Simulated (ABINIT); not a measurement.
Crystal: NdH2.

```
CELL_PARAMETERS angstrom
0.00000 2.73500 2.73500
2.73500 0.00000 2.73500
2.73500 2.73500 0.00000
ATOMIC_POSITIONS crystal
Nd 0.00000 0.00000 0.00000
H 0.75000 0.75000 0.75000
H 0.25000 0.25000 0.25000
```

Base run:

| Property | Result |
| --- | --- |
| Program | ABINIT 10.8.3 (patched build) |
| Functional | PBEsol |
| Potentials or basis | JTH PAW PBE v2.0 |
| Cutoff | 816 eV |
| k mesh | 6 × 6 × 6 |
| Occupations | fermi-dirac, width 0.05 eV |
| Spin | collinear spin, ferromagnetic start |
| Starting moments | [3.0, 0.0, 0.0] μB |

Its results: band gap on the k mesh none (metal or under the smearing width); pressure -1.7 GPa; net moment 3.64 μB per cell; site moments Nd +3.27; H -0.01 μB.

Task: The run is repeated on the same cell with these changes: functional from PBEsol to PBE. What comes out?

Result: Band gap on the k mesh none (metal or under the smearing width); pressure 1.0 GPa; net moment 3.64 μB per cell; site moments Nd +3.28; H -0.01 μB.

PBE binds less tightly than PBEsol, so the same cell stands under more pressure.

Caveats: the magnetic or orbital state may not be the lowest; spin-orbit coupling is left out, which moves the levels of the heavy elements; without U or exact exchange the f levels are misplaced, which can close gaps and shift moments and volumes; the PAW data sets were made with another functional, which shifts forces and pressure a little (some runs).

Wall times with 3 atoms in the input: PBEsol single point, 99 s; PBE single point, 1.7 min. They ran on one thread of Arm Neoverse V1. Launch command: `abinit run.abi > log 2>&1`. The times give a sense of scale, and aren't a controlled comparison. The hosts were shared with other jobs, which can slow a run.
